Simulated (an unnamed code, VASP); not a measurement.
Two plane-wave programs on Cr

File INCAR:

```
SYSTEM = Cr
PREC     = Accurate       ! precision mode
ENCUT    = 520            ! plane-wave cutoff, eV
EDIFF    = 1E-6           ! SCF threshold, eV
ISMEAR   = 0              ! smearing method
SIGMA    = 0.15           ! smearing width, eV
LREAL    = .False.        ! projectors in reciprocal space
LASPH    = .True.         ! aspherical terms in the spheres
NELM     = 100            ! most SCF steps
ALGO     = Normal         ! electronic algorithm
ISIF     = 2              ! what is computed and relaxed
LWAVE    = .False.        ! write WAVECAR
LCHARG   = .False.        ! write CHGCAR
GGA      = PS             ! functional
NBANDS   = 12             ! bands
```

Contents of KPOINTS:

```
regular mesh
0
Gamma
  24 24 24
  0 0 0
```

File POSCAR:

```
Cr
1.0
   -1.3698525000      1.3698525000      1.4059012500
    1.3698525000     -1.3698525000      1.4059012500
    1.3698525000      1.3698525000     -1.4059012500
Cr
1
Direct
    0.0000000000      0.0000000000      0.0000000000
```

Input for the unnamed code:

```yaml
crystal:
  lattice:
    - [-1.3698525, 1.3698525, 1.40590125]
    - [1.3698525, -1.3698525, 1.40590125]
    - [1.3698525, 1.3698525, -1.40590125]
  atoms:
    - { symbol: Cr, position: [0.0, 0.0, 0.0] }
basis:
  ecutwfc: 420
kpoints:
  mp_grid: { grid: [24, 24, 24] }
hamiltonian:
  xc: pbesol
scf:
  occupations: { method: gaussian, width: 0.15 }
output:
  forces: true
  stress: true
  eigenvalues: true
  write_density: true
  write_potential: true
  elf: true
  volumetric_format: npy
```

Change from the starting cell: strain -0.050 along x and y, -0.025 along z, atoms carried along.

Alike in both runs: task single point; functional PBEsol; k mesh 24 × 24 × 24; occupations gaussian, width 0.15 eV; no spin polarisation.

|  | VASP | unnamed code |
| --- | --- | --- |
| version | VASP 6.6.1 | unnamed code |
| potentials or method | VASP PAW PBE potentials, release 64 (Cr_pv) | scalar-relativistic, plane waves, PAW |
| plane-wave cutoff (eV) | 520 | 420 |
| valence electrons in the cell | 12 | 14 |

VASP gave:

```
gap on the k mesh at the Fermi level (eV)       : none
pressure (GPa)                                  : 16.8
largest component of the traceless stress (GPa) : 7.38
```

Task: Which values does the unnamed code return?

Result: gap on the k mesh at the Fermi level (eV): none; pressure (GPa): 17.5; largest component of the traceless stress (GPa): 7.45.

A gap of «none» marks a metal or a gap that the smearing closes. The functional is the same, so the differences come from potentials, cutoffs and numerics. The two sets of potentials don't hold the same shells in valence.

Caveats: so large a pressure means that the cell lies far from this level's equilibrium, or that cutoff or potentials fall short (VASP); the potentials were made for another functional, which shifts forces and pressure (VASP); the run has no spin polarisation. Spin polarisation is off, so any magnetic state and its effect on volume and gap are missing.

Run times:

- unnamed code: 11 s of wall time on 1 thread of an Arm Neoverse V1, started by `dft run input.yaml --threads 1 --pin off --max-ram 2560MiB --backend cpu --events-out ev --progress --plain --runs-dir out`.

Each run was timed once on a host shared with other jobs, which can slow it. A run may also have computed things that aren't shown. The unnamed code was a development build.
